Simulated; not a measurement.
**ZrSi: one crystal by all-electron and frozen-core methods**

Does the method matter for ZrSi? The same cell, functional and mesh are run with all-electron LAPW, frozen-core PAW and datasets made for this crystal.

Computed with an electronic-structure code (DFT PBE, scalar-relativistic, unless a step's input says otherwise).

**1. The starting structure**

Symmetry: Cmcm, No. 63, orthorhombic system. The conventional cell has a = 3.764 Å, b = 9.917 Å, c = 3.748 Å, α = 90.00°, β = 90.00°, γ = 90.00°. Zr (site symmetry m2m) has 7 Si at 2.74 to 2.91 Å as nearest neighbours. Si (site symmetry m2m) has 2 Si at 2.43 Å and 7 Zr at 2.74 to 2.91 Å as nearest neighbours.

Coordinates:

```cif
data_structure
_symmetry_space_group_name_H-M 'P 1'
_symmetry_Int_Tables_number 1
_cell_length_a 5.3036
_cell_length_b 5.3036
_cell_length_c 3.7480
_cell_angle_alpha 90.000
_cell_angle_beta 90.000
_cell_angle_gamma 138.431
_cell_volume 69.95
loop_
_atom_site_label
_atom_site_type_symbol
_atom_site_fract_x
_atom_site_fract_y
_atom_site_fract_z
_atom_site_occupancy
Zr1 Zr 0.35440 0.64560 0.75000 1
Zr2 Zr 0.64560 0.35440 0.25000 1
Si1 Si 0.07760 0.92240 0.75000 1
Si2 Si 0.92240 0.07760 0.25000 1
```

The structure is an experimental refinement, used without relaxation.

Atoms are numbered in the order of the input: Zr1, Zr2, Si3, Si4.

**2. All-electron LAPW**

Input file input.yaml:

```yaml
crystal:
  lattice:
    - [1.882, -4.9585, 0.0]
    - [1.882, 4.9585, 0.0]
    - [0.0, 0.0, 3.748]
  atoms:
    - { symbol: Zr, position: [0.3544, 0.6456, 0.75] }
    - { symbol: Zr, position: [0.6456, 0.3544, 0.25] }
    - { symbol: Si, position: [0.0776, 0.9224, 0.75] }
    - { symbol: Si, position: [0.9224, 0.0776, 0.25] }
kpoints:
  mp_grid: { grid: [9, 9, 9] }
  band_path:
    path:
      - [0.0, 0.0, 0.0]
      - [-0.5, 0.5, 0.0]
      - [-0.2860146013, 0.7139853987, 0.0]
      - [0.2860146013, 0.2860146013, 0.0]
      - [0.0, 0.0, 0.0]
      - [0.0, 0.0, 0.5]
      - [0.2860146013, 0.2860146013, 0.5]
      - [-0.2860146013, 0.7139853987, 0.5]
      - [-0.5, 0.5, 0.5]
    npoints: 14
scf:
  occupations: { method: fermi_dirac, width: 0.05 }
hamiltonian:
  xc: pbe
  pseudopotentials: { kind: all_electron, lapw: { basis_error: 0.0005 } }
output:
  forces: true
  stress: true
  eigenvalues: true
  populations: true
  dos: { projected: true, de: 0.2, e_range: [-14, 8] }
```

The run is started by

```sh
> dft run input.yaml --threads 1 --pin off --max-ram 3072MiB --backend cpu --events-out ev --progress --plain --runs-dir out
```

What it wrote:

```text
Zr: projections on atomic orbitals take those of the free atom 1s2 2s2 2p6 3s2 3p6 3d10 4s2 4p6 4d2 5s2, of charge +0.00 (hamiltonian.pseudopotentials.projection_atoms)
Si: projections on atomic orbitals take those of the free atom 1s2 2s2 2p6 3s2 3p2, of charge +0.00 (hamiltonian.pseudopotentials.projection_atoms)
LAPW: plane waves up to 7.622 Å⁻¹, error target 5.0e-4 eV per atom; small_component_spin mean_spin; Si in spheres of 1.213 Å, 12 of its electrons in bands, Dirac shells []; Zr in spheres of 1.466 Å, 28 of its electrons in bands, Dirac shells []
Engine: dft
Pseudopotentials: kind: all_electron
Pseudopotential: Zr, LAPW, valence charge 28, Koelling and Harmon's equation, gaussian nucleus
Pseudopotential: Si, LAPW, valence charge 12, Koelling and Harmon's equation, gaussian nucleus
Functional definition: PBE
  parameter kappa = 0.804
  parameter beta = 0.06672455060314922
  exchange = pbe_x(kappa = kappa, mu = beta*pi^2/3)
  correlation = pbe_c(beta = beta)
Crystal: 4 atoms, lattice volume = 69.952 Å³
Basis set: ecut = 221.35690954048619 eV, 537 PW (Γ), FFT grids on a1+a2, a2, a3, exchange–correlation at level 2
Bands: 48, of which v1, the nominal top of the filled ones, is band 40 counted from 1 (39 counted from 0)
Symmetry: 8 space group operations
Space group: Cmcm (ITA 63), of the structure as read, at distance tolerance 4.1e-5 Å
k-points: 125 of 729
Non-local potential: Zr, projectors of the file, none
Non-local potential: Si, projectors of the file, none
Initial density: superposition of atomic densities (chi_scale 0.1, normalization cell, long waves kept (reshape's long-wave potential 0.01 eV rms))
Initial wavefunctions: plane waves of lowest kinetic energy (no species holds an atomic orbital)
Functional: x = pbe(κ = 0.804, μ = 0.2195149727645171), c = pbe(β = 0.06672455060314922)
iter 1 solved again at ethr=6.28e-4 eV; its pass at ethr=1.00e-1 eV (dr2=5.02e-1 eV) is discarded
SCF iter   1: F=—  HF=-211642.825650 eV  |F-HF|=—  |Δ(HF+E_count)|=         —  Δρ=2.24e-2  dr2=5.04e-1  ethr=6.28e-4  ⟨swp⟩=2.2  Hψ=38068  notcnv=0
preconditioner: auto → Kerker (q_TF=auto, 2.790 Å⁻¹)  [metal: Δε(μ)=0.017 eV  Ē_g=7.281 eV  σ=0.050 eV  W_gap=0.08  n_scr=26 (ndim 8)  ℏωp=17.8 eV  f_vac=0.000  D(μ)=1.11/eV (n_scr^D=4)]
SCF iter   2: F=—  HF=-211642.567445 eV  |F-HF|=—  |Δ(HF+E_count)|=   2.58e-1  Δρ=1.19e-2  dr2=1.33e-1  ethr=6.28e-4  ⟨swp⟩=2.1  Hψ=18757  notcnv=0  defer=1
SCF iter   3: F=—  HF=-211642.550374 eV  |F-HF|=—  |Δ(HF+E_count)|=   1.71e-2  Δρ=6.84e-3  dr2=5.55e-2  ethr=1.67e-4  ⟨swp⟩=2.0  Hψ=17800  notcnv=0
iter 4 solved again at ethr=5.28e-6 eV; its pass at ethr=6.94e-5 eV (dr2=4.22e-3 eV) is discarded
SCF iter   4: F=—  HF=-211642.545621 eV  |F-HF|=—  |Δ(HF+E_count)|=         —  Δρ=1.80e-3  dr2=4.21e-3  ethr=5.28e-6  ⟨swp⟩=2.0  Hψ=29493  notcnv=0
the basis was enlarged: its passes take 781.8 KiB over the memory plan, 1 of 1 planned eigensolver slots
SCF iter   5: F=—  HF=-211642.545667 eV  |F-HF|=—  |Δ(HF+E_count)|=   4.65e-5  Δρ=5.09e-4  dr2=1.49e-4  ethr=5.26e-6  ⟨swp⟩=2.0  Hψ=17809  notcnv=0
SCF iter   6: F=—  HF=-211642.545633 eV  |F-HF|=—  |Δ(HF+E_count)|=   3.46e-5  Δρ=2.19e-4  dr2=3.75e-5  ethr=1.86e-7  ⟨swp⟩=2.0  Hψ=17807  notcnv=0
SCF iter   7: F=—  HF=-211642.545635 eV  |F-HF|=—  |Δ(HF+E_count)|=   1.99e-6  Δρ=8.72e-5  dr2=9.99e-6  ethr=4.69e-8  ⟨swp⟩=2.0  Hψ=17807  notcnv=0
SCF iter   8: F=—  HF=-211642.545631 eV  |F-HF|=—  |Δ(HF+E_count)|=   3.74e-6  Δρ=1.15e-5  dr2=1.18e-7  ethr=1.25e-8  ⟨swp⟩=2.0  Hψ=17809  notcnv=0
SCF iter   9: F=-211642.545631 eV  HF=-211642.545631 eV  |F-HF|=2.51e-8  |Δ(HF+E_count)|=   3.37e-8  Δρ=4.64e-6  dr2=2.29e-8  ethr=1.48e-10  ⟨swp⟩=3.0  Hψ=18101  notcnv=0
SCF 1 converged in 9 iterations: F = -211642.545631 eV  dr2 = 2.29e-8
NSCF: frozen V_eff on 113 k-points
SCF converged after 9 iterations
Free energy (F): -211642.545631 eV
Harris-Foulkes:  -211642.545631 eV  (|F-HF|=2.51e-8)
Internal energy: -211642.536985 eV  (E = F + TS)
E sigma→0 (E₀):  -211642.541308 eV
Entropy (-TS):   -0.008646 eV (-2.162 meV/atom)
Fermi energy:    15.623175 eV
--- Per-component energies (eV) ---
  E_band       = -8061.638617
  E_kinetic    = 218132.757055
  E_xc         = -7363.069747
  E_electrostatic = -422412.224293  (all electrons and nuclei)
  E_smearing   = -0.008646  (= −TS)
  E_closure    = 0.000000  (closes the sum)
  E_atoms      = -211613.336847  (free atoms, spherical and without spin; not in F)
  Σ components = -211642.545631   (vs F -211642.545631, Δ=0.00e0)
  Basis errors (estimates in eV, not in F): energy 1.5e-4 per atom: plane waves 1.3e-4 (6.8e-5 summed), levels above the bands 1.7e-38, relativity 2.5e-8, radial functions 2.3e-5, core shells 1.8e-7; eigenvalues (radial functions only) 5.2e-7; not estimated: angular momenta, meshes, grids; target (lapw.basis_error) 5.0e-4; muffin-tin radii Si 1.213 Å, Zr 1.466 Å
--- Forces (eV/Å), atoms counted from 1 ---
  atom   1  Zr     0.00000000    -0.00691854     0.00000000
  atom   2  Zr     0.00000000     0.00691854     0.00000000
  atom   3  Si     0.00000000    -0.16112496     0.00000000
  atom   4  Si     0.00000000     0.16112496     0.00000000
  max |Σ_I F_I| component: 0.00e0 eV/Å
--- Stress (GPa, compression-positive) ---
        1.432275       0.000000       0.000000
        0.000000       2.081919       0.000000
        0.000000       0.000000       1.972761
  P = ⅓ Tr σ = 1.8290 GPa (18.290 kbar)
--- Band table (eV; the first three rows and the last of 125) ---
  k-point 0: bands = ["-295.9332", "-295.9332", "-295.9329", "-295.9329", "-295.9291", "-295.9291", "-153.0942", "-153.0942", "-153.0882", "-153.0882", "-153.0845", "-153.0845", "-153.0841", "-153.0841", "-153.0821", "-153.0821", "-118.3928", "-118.3903", "-74.4451", "-74.4332", "-74.4297", "-74.4222", "-74.4111", "-74.4094", "-33.0971", "-33.0226", "-11.3665", "-11.2065", "-11.1880", "-11.0671", "-10.9816", "-10.9632", "4.1484", "8.7042", "12.2212", "13.0138", "13.0180", "13.1088", "14.8456", "16.0862", "16.1378", "16.7535", "17.1105", "17.6627", "17.9315", "18.9627", "19.1381", "20.3861"]
  k-point 1: bands = ["-295.9332", "-295.9332", "-295.9329", "-295.9329", "-295.9291", "-295.9291", "-153.0942", "-153.0942", "-153.0882", "-153.0882", "-153.0845", "-153.0845", "-153.0841", "-153.0841", "-153.0821", "-153.0821", "-118.3927", "-118.3904", "-74.4449", "-74.4343", "-74.4287", "-74.4223", "-74.4111", "-74.4094", "-33.0940", "-33.0240", "-11.3538", "-11.2181", "-11.1827", "-11.0690", "-11.0050", "-10.9722", "4.2893", "8.7575", "11.9547", "12.3272", "13.0459", "13.8568", "14.6442", "15.3737", "16.0584", "16.8639", "17.5458", "17.6007", "18.1056", "19.4189", "19.6524", "20.4558"]
  k-point 2: bands = ["-295.9332", "-295.9332", "-295.9329", "-295.9329", "-295.9291", "-295.9291", "-153.0942", "-153.0942", "-153.0882", "-153.0882", "-153.0845", "-153.0845", "-153.0841", "-153.0841", "-153.0821", "-153.0821", "-118.3925", "-118.3906", "-74.4444", "-74.4363", "-74.4271", "-74.4225", "-74.4109", "-74.4096", "-33.0854", "-33.0283", "-11.3187", "-11.2449", "-11.1679", "-11.0751", "-11.0648", "-10.9994", "4.7015", "8.7478", "11.0336", "12.6062", "12.9120", "14.0543", "14.2873", "14.4264", "16.1531", "17.1746", "17.6016", "18.0261", "18.3897", "20.0766", "20.2086", "20.7756"]
  k-point 124: bands = ["-295.9332", "-295.9332", "-295.9329", "-295.9329", "-295.9291", "-295.9291", "-153.0942", "-153.0942", "-153.0882", "-153.0882", "-153.0845", "-153.0845", "-153.0841", "-153.0841", "-153.0821", "-153.0821", "-118.3917", "-118.3913", "-74.4420", "-74.4404", "-74.4244", "-74.4235", "-74.4104", "-74.4101", "-33.0557", "-33.0499", "-11.4120", "-11.3974", "-11.1307", "-11.0968", "-10.9872", "-10.9758", "6.5712", "7.5364", "10.4205", "11.3346", "13.5675", "13.7188", "14.1090", "14.6527", "15.9608", "16.5935", "16.9026", "17.3441", "18.4181", "18.6602", "21.2497", "21.8071"]
--- Löwdin populations: 4 sites ---
  site symbol       q [e]
     0     Zr     39.7372
     1     Zr     39.7372
     2     Si     14.1527
     3     Si     14.1527
  spilling = 0.002038 (of n_electrons = 108.000000)
```

It took 46 s on 1 thread, shared host.

This run gives: pressure 1.83 GPa; no gap; largest force 0.161 eV/Å.

At the corners of the path (eV, zero at the Fermi level):

| point | band 37 | band 38 | band 39 | band 40 | band 41 | band 42 | band 43 |
| --- | --- | --- | --- | --- | --- | --- | --- |
| Γ | -2.61 | -2.51 | -0.78 | 0.46 | 0.51 | 1.13 | 1.49 |
| Y | -2.30 | -2.20 | -1.80 | 0.44 | 1.13 | 1.19 | 1.47 |
| C0 | -3.24 | -2.45 | -1.04 | -0.49 | 0.17 | 0.79 | 1.48 |
| Σ0 | -3.24 | -2.45 | -1.04 | -0.49 | 0.17 | 0.79 | 1.48 |
| Γ | -2.61 | -2.51 | -0.78 | 0.46 | 0.51 | 1.13 | 1.49 |
| Z | -2.64 | -2.64 | -1.99 | -1.99 | 2.66 | 2.66 | 2.91 |
| A0 | -2.90 | -2.90 | -1.29 | -1.29 | 1.78 | 1.78 | 3.30 |
| E0 | -2.90 | -2.90 | -1.29 | -1.29 | 1.78 | 1.78 | 3.30 |
| T | -1.98 | -1.98 | -1.22 | -1.22 | 0.57 | 0.57 | 1.42 |

States per cell in windows of 1 eV (zero at the Fermi level; grid of 0.20 eV, so sharp peaks spill over the borders):

| from | to | total | Zr 4d | Si 3p | Si 3s |
| --- | --- | --- | --- | --- | --- |
| -10 | -9 | 0.80 | 0.12 | 0.16 | 0.44 |
| -9 | -8 | 0.45 | 0.09 | 0.10 | 0.23 |
| -8 | -7 | 0.70 | 0.15 | 0.15 | 0.34 |
| -7 | -6 | 0.95 | 0.23 | 0.21 | 0.40 |
| -6 | -5 | 0.37 | 0.07 | 0.18 | 0.05 |
| -5 | -4 | 1.66 | 0.38 | 0.96 | 0.09 |
| -4 | -3 | 2.43 | 0.75 | 1.41 | 0.09 |
| -3 | -2 | 3.19 | 1.34 | 1.63 | 0.06 |
| -2 | -1 | 2.66 | 1.95 | 0.54 | 0.02 |
| -1 | 0 | 1.65 | 1.37 | 0.17 | 0.02 |
| 0 | 1 | 1.74 | 1.36 | 0.24 | 0.03 |
| 1 | 2 | 2.44 | 1.84 | 0.31 | 0.08 |
| 2 | 3 | 4.00 | 2.95 | 0.45 | 0.23 |
| 3 | 4 | 3.44 | 2.30 | 0.44 | 0.32 |
| 4 | 5 | 2.90 | 1.45 | 0.60 | 0.26 |

**3. Frozen-core PAW**

Changes to input.yaml since step 2:

```diff
@@ -28,3 +28,3 @@
   xc: pbe
-  pseudopotentials: { kind: all_electron, lapw: { basis_error: 0.0005 } }
+  pseudopotentials: { kind: paw }
 output:
@@ -33,3 +33,9 @@
   eigenvalues: true
+  efg: { contact_densities: true }
   populations: true
+  bader: true
   dos: { projected: true, de: 0.2, e_range: [-14, 8] }
+  write_density: true
+  write_potential: true
+  elf: true
+  volumetric_format: npy
```

The run is started by

```sh
> dft run input.yaml --threads 1 --pin off --max-ram 3072MiB --backend cpu --events-out ev --progress --plain --runs-dir out
```

What it wrote:

```text
Zr: output.efg is read without spin–orbit coupling, which moves field gradients at and beside such atoms by some per cent and up to a factor of two; PAW files take it under magnetization.noncollinear and magnetization.spin_orbit
[... 1 set-up line as earlier in the session ...]
Pseudopotentials: kind: paw
Pseudopotential: Zr, paw, valence charge 12, recommended cutoff 420 eV (normal)
Pseudopotential: Si, paw, valence charge 4, recommended cutoff 420 eV (normal)
[... 5 set-up lines as earlier in the session ...]
Crystal: 4 atoms, lattice volume = 69.952 Å³
Basis set: ecut = 420 eV, 1359 PW (Γ), exchange–correlation on 72×72×54 points (8 copies of the dense FFT grid, shifted against one another)
Bands: 20, of which v1, the nominal top of the filled ones, is band 16 counted from 1 (15 counted from 0)
[... 2 set-up lines as earlier in the session ...]
k-points: 125 of 729
Non-local potential: Zr, projectors of the file, l = 0: 3, l = 1: 2, l = 2: 2, l = 3: 2
Non-local potential: Si, projectors of the file, l = 0: 2, l = 1: 2, l = 2: 2
PAW form: soft (Blöchl's): semilocal exchange-correlation on the pseudo side does not see the compensation charge
PAW one-centre angular grid: Zr, 590 points (default); XC on 64 Gauss nodes
PAW one-centre angular grid: Si, 110 points (default); XC on 64 Gauss nodes
Initial density: superposition of atomic densities (neutral atoms: chi_scale 0, normalization atom), corrected by the library's trained network
Initial wavefunctions: pseudopotential atomic-orbital guess
[... 1 set-up line as earlier in the session ...]
SCF iter   1: F=—  HF=-9643.077966 eV  |F-HF|=—  |Δ(HF+E_count)|=         —  Δρ=2.66e-3  dr2=1.16e-2  ethr=1.77e-3  ⟨swp⟩=5.5  Hψ=12703  notcnv=0
preconditioner: auto → Kerker (q_TF=auto, 2.395 Å⁻¹)  [metal: Δε(μ)=0.013 eV  Ē_g=5.854 eV  σ=0.050 eV  W_gap=0.06  n_scr=12 (ndim 8)  ℏωp=17.8 eV  f_vac=0.000  D(μ)=1.02/eV (n_scr^D=2)]
SCF iter   2: F=—  HF=-9643.075894 eV  |F-HF|=—  |Δ(HF+E_count)|=   2.07e-3  Δρ=1.45e-3  dr2=3.23e-3  ethr=3.63e-5  ⟨swp⟩=1.2  Hψ=3547  notcnv=0
SCF iter   3: F=—  HF=-9643.075245 eV  |F-HF|=—  |Δ(HF+E_count)|=   6.50e-4  Δρ=2.92e-4  dr2=1.09e-4  ethr=1.01e-5  ⟨swp⟩=2.0  Hψ=3441  notcnv=0
SCF iter   4: F=—  HF=-9643.075217 eV  |F-HF|=—  |Δ(HF+E_count)|=   2.77e-5  Δρ=5.65e-5  dr2=1.57e-6  ethr=3.42e-7  ⟨swp⟩=2.0  Hψ=3828  notcnv=0
SCF iter   5: F=—  HF=-9643.075225 eV  |F-HF|=—  |Δ(HF+E_count)|=   8.23e-6  Δρ=1.36e-5  dr2=1.44e-7  ethr=4.92e-9  ⟨swp⟩=2.6  Hψ=4082  notcnv=0
SCF iter   6: F=-9643.075225 eV  HF=-9643.075225 eV  |F-HF|=1.98e-10  |Δ(HF+E_count)|=   1.48e-8  Δρ=2.04e-6  dr2=2.27e-9  ethr=3.13e-10  ⟨swp⟩=8.0  Hψ=15858  notcnv=0
SCF 1 converged in 6 iterations: F = -9643.075225 eV  dr2 = 2.27e-9
NSCF: frozen V_eff on 113 k-points
SCF converged after 6 iterations
Free energy (F): -9643.075225 eV
Harris-Foulkes:  -9643.075225 eV  (|F-HF|=1.98e-10)
Internal energy: -9643.066550 eV  (E = F + TS)
E sigma→0 (E₀):  -9643.070888 eV
Entropy (-TS):   -0.008676 eV (-2.169 meV/atom)
Fermi energy:    13.742977 eV
--- Per-component energies (eV) ---
  E_band       = -142.177953
  E_kinetic    = 754.201515
  E_local      = -1330.641151  (includes V_loc(G=0)·N_el)
  E_nonlocal   = 210.546618
  E_hartree    = 435.492709
  E_xc         = -438.380054
  E_vxc        = -481.728007  (∫ρ·V_xc dr)
  E_paw        = -6933.585274  (= ΣΔE_a)
  E_vpaw       = -165.542605  (= ΣTr[D̂ρ^β])
  E_aug_tail   = 0.000061  (compensation charges beyond the density's cutoff)
  E_ewald      = -2340.700974
  E_smearing   = -0.008676  (= −TS)
  E_closure    = 0.000000  (closes the sum)
  Σ components = -9643.075225   (vs F -9643.075225, Δ=0.00e0)
--- Forces (eV/Å), atoms counted from 1 ---
  atom   1  Zr     0.00000000    -0.00833162     0.00000000
  atom   2  Zr     0.00000000     0.00833162     0.00000000
  atom   3  Si     0.00000000    -0.15924117     0.00000000
  atom   4  Si     0.00000000     0.15924117     0.00000000
  max |Σ_I F_I| component: 2.78e-17 eV/Å
--- Stress (GPa, compression-positive) ---
        1.420759       0.000000       0.000000
        0.000000       2.077810       0.000000
        0.000000       0.000000       1.975080
  P = ⅓ Tr σ = 1.8245 GPa (18.245 kbar)
--- PAW observables at the nuclei: V_zz in 10²¹ V/m², potentials from the cell's mean, atoms counted from 1 ---
  atom   1  Zr V_zz =    -1.763999   η = 0.1926   by run symmetry: allowed
            electrostatic potential = -5928.097768 V   contact ρ = 490512.976521 e/Å³
  atom   2  Zr V_zz =    -1.763999   η = 0.1926   by run symmetry: allowed
            electrostatic potential = -5928.097768 V   contact ρ = 490512.976521 e/Å³
  atom   3  Si V_zz =    -1.638354   η = 0.4355   by run symmetry: allowed
            electrostatic potential = -1366.429146 V   contact ρ = 12810.326171 e/Å³
  atom   4  Si V_zz =    -1.638354   η = 0.4355   by run symmetry: allowed
            electrostatic potential = -1366.429146 V   contact ρ = 12810.326171 e/Å³
--- Band table (eV; the first three rows and the last of 125) ---
  k-point 0: bands = ["-34.9759", "-34.9014", "-13.2449", "-13.0848", "-13.0665", "-12.9456", "-12.8599", "-12.8415", "2.2679", "6.8291", "10.3419", "11.1323", "11.1368", "11.2292", "12.9649", "14.2074", "14.2588", "14.8727", "15.2290", "15.7848"]
  k-point 1: bands = ["-34.9728", "-34.9028", "-13.2322", "-13.0964", "-13.0612", "-12.9475", "-12.8833", "-12.8505", "2.4088", "6.8823", "10.0734", "10.4481", "11.1664", "11.9756", "12.7637", "13.4946", "14.1795", "14.9831", "15.6682", "15.7199"]
  k-point 2: bands = ["-34.9643", "-34.9072", "-13.1970", "-13.1232", "-13.0464", "-12.9536", "-12.9431", "-12.8777", "2.8210", "6.8717", "9.1531", "10.7275", "11.0326", "12.1745", "12.4066", "12.5473", "14.2742", "15.2934", "15.7239", "16.1458"]
  k-point 124: bands = ["-34.9345", "-34.9287", "-13.2903", "-13.2757", "-13.0092", "-12.9753", "-12.8655", "-12.8541", "4.6904", "5.6560", "8.5447", "9.4592", "11.6888", "11.8402", "12.2295", "12.7732", "14.0795", "14.7121", "15.0218", "15.4635"]
--- Löwdin populations: 4 sites ---
  site symbol       q [e]
     0     Zr     11.7422
     1     Zr     11.7422
     2     Si      4.1394
     3     Si      4.1394
  spilling = 0.007400 (of n_electrons = 32.000000)
--- Bader charges: 4 sites ---
  site symbol  charge [e]  shift [e]
     0     Zr      1.2005     0.0001
     1     Zr      1.2005     0.0001
     2     Si     -1.2005     0.0001
     3     Si     -1.2005     0.0001
  estimated error of the sums over rays = 7.6e-4 e
```

Run time: 31 s. Hardware: 1 thread, shared host.

Result: pressure 1.82 GPa; no gap; largest force 0.159 eV/Å; Vzz Zr1 -1.76 (η = 0.19), Si3 -1.64 (η = 0.44) (10²¹ V/m²).

```csv
atom,Bader charge (e),basin volume (Å³)
Zr1,+1.20,15.55
Si3,-1.20,19.43
```

The fields are shown in the conventional cell of this run's space group, carried over from its grid by interpolation.

Density in a lattice plane of the grid's cell (edges 9.92 and 3.75 Å, at 0.000 of the third edge), which holds Zr and Si.

Ten even steps from '0' (0.06 e/Å³) to '9' (3.54 e/Å³):
```
100000000000004994000000
000000000000018998101000
100000000000004994000000
110000001100000110000001
100000049940000000000000
000010189981000000000000
100000049940000000000000
110000001100000110000001
```
Columns run along the first of these edges and rows up along the second, over one cell in 24 and 8 even steps from the bottom left corner. Atoms in the plane (fractional): Zr at (0.65, 0.75), Zr at (0.35, 0.25), Si at (0.92, 0.75), Si at (0.08, 0.25).

ELF in the same plane.

Ten even steps from ' ' (0.13) to '@' (0.79):
```
%%##++++++++--..    ..::..  %%@@@@%%..==@@**::==
++++--::--==++==::::----  ::@@....@@::--%%--++  
%%##++++++++--..    ..::..  %%@@@@%%..==@@**::==
@@%%%%@@%%++....----    ..    ----....++%%@@%%%%
%%==::**@@==..%%@@@@%%  ..::..    ..--++++++++##
++  ++--%%--::@@....@@::  ----::::==++==--::--++
%%==::**@@==..%%@@@@%%  ..::..    ..--++++++++##
@@%%%%@@%%++....----    ..    ----....++%%@@%%%%
```
Columns run along the first of these edges and rows up along the second, over one cell in 24 and 8 even steps from the bottom left corner. Atoms in the plane (fractional): Zr at (0.65, 0.75), Zr at (0.35, 0.25), Si at (0.92, 0.75), Si at (0.08, 0.25).

Both are smooth fields of the valence electrons: close to the nuclei they are not physical.

Outside the cores ELF peaks at 0.80 beside Si, off the lines to its neighbours, 1.0 Å from Si; 0.75 on the Si–Si line, 1.2 Å from Si; 0.47 between the atoms, 2.1 Å from Zr.

(Continued in part 2 of 2.)
